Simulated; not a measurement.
**Debugging a calculation of AlNi**

Intended: AlNi, PBEsol, plane waves and PAW. The input:

```yaml
crystal:
  lattice:
    - [1.938694, -1.95319015, 0.0]
    - [1.938694, 1.95319015, 0.0]
    - [0.0, 0.0, 3.0994300413]
  atoms:
    - { symbol: Al, position: [0.0, 0.0, 0.0] }
    - { symbol: Ni, position: [0.5, 0.5, 0.5] }
basis:
  ecutwfc: 420
kpoints:
  mp_grid: { grid: [16, 16, 14] }
hamiltonian:
  xc: pbesol
scf:
  occupations: { method: gaussian, width: 0.1 }
  max_iter: 2
  convergence: { accept_max_iter: true }
  initial_density: { chi_scale: 0, normalization: atom }
output:
  forces: true
  stress: true
  eigenvalues: true
```

Command:

```bash
dft run input.yaml --threads 1 --pin off --max-ram 2560MiB --backend cpu --events-out ev --progress --plain --runs-dir out
```

The program printed (HF is the Harris–Foulkes energy, dr2 the density residual in eV):

```text
Warning: output.stress: scf.convergence.accept_max_iter lets an SCF close with its threshold on dr2 unmet. What such a close leaves in the stress no threshold then bounds, and a free energy that looks settled does not show it. To mend it, remove scf.convergence.accept_max_iter
Pseudopotential: Al, paw, valence charge 3, recommended cutoff 420 eV (normal)
Pseudopotential: Ni, paw, valence charge 18, recommended cutoff 420 eV (normal)
Crystal: 2 atoms, lattice volume = 23.473 Å³
Basis set: ecut = 420 eV, 475 PW (Γ), exchange–correlation on 40×40×48 points (8 copies of the dense FFT grid, shifted against one another)
Bands: 15, of which v1, the nominal top of the filled ones, is band 11 counted from 1 (10 counted from 0)
Symmetry: 8 space group operations
Space group: Cmmm (ITA 65), of the structure as read, at distance tolerance 2.9e-5 Å
k-points: 584 of 3584
PAW frozen core: Al, regenerated for the run's functional, and the local potential with it (the file was generated under x = pbe(κ = 0.804, μ = 0.2195), c = pbe(β = 0.0667))
PAW frozen core: Ni, regenerated for the run's functional, and the local potential with it (the file was generated under x = pbe(κ = 0.804, μ = 0.2195), c = pbe(β = 0.0667))
Initial density: superposition of atomic densities
SCF iter   1: HF=-6331.243473 eV  Δρ=9.97e-2  dr2=2.23e0
SCF iter   2: F=-6329.928638 eV  HF=-6331.099877 eV  Δρ=7.67e-2  dr2=1.41e0
stopped at the declared iteration budget: scf.max_iter = 2 spent with dr2 = 1.4e0 eV against the standard gate 1.0e-7 eV (scf.convergence.accept_max_iter; the run is reported unconverged — every observable carries the unconverged density's error)
SCF 1 stopped at its iteration budget after 2 iterations (unconverged): F = -6329.928638 eV  dr2 = 1.41e0
SCF stopped at the declared iteration budget after 2 iterations (unconverged)
Free energy (F): -6329.928638 eV
E sigma→0 (E₀):  -6329.926586 eV
Entropy (-TS):   -0.004104 eV (-2.052 meV/atom)
Fermi energy:    13.734601 eV
--- Forces (eV/Å), atoms counted from 1 ---
  atom   1  Al     0.00000000     0.00000000     0.00000000
  atom   2  Ni    -0.00000000     0.00000000     0.00000000
--- Stress (GPa, compression-positive) ---
       14.619310      -0.000000      -0.000000
       -0.000000      13.274458       0.000000
       -0.000000       0.000000       3.634543
  P = ⅓ Tr σ = 10.5094 GPa (105.094 kbar)
```

Question: What is the cause?
A. Spin-orbit coupling without non-collinear spin
B. Plain mixing at a large step in a long cell
C. An unconverged density accepted at the iteration limit
D. A functional's name that the program doesn't know
E. A smearing wider than the gap allows

Answer: C. The numbers come from a density that isn't self-consistent. The cure is a higher limit and no acceptance.

Fix (which also takes the starting density of the reference run):

```diff
 scf:
-  max_iter: 2
-  convergence: { accept_max_iter: true }
-  initial_density: { chi_scale: 0, normalization: atom }
```

The mended run converges, with a pressure of 0.35 GPa, no gap.

The mended run took 6.2 s on 1 thread of Intel(R) Xeon(R) 6975P-C (Granite Rapids) (shared host), peak memory 0.47 GiB.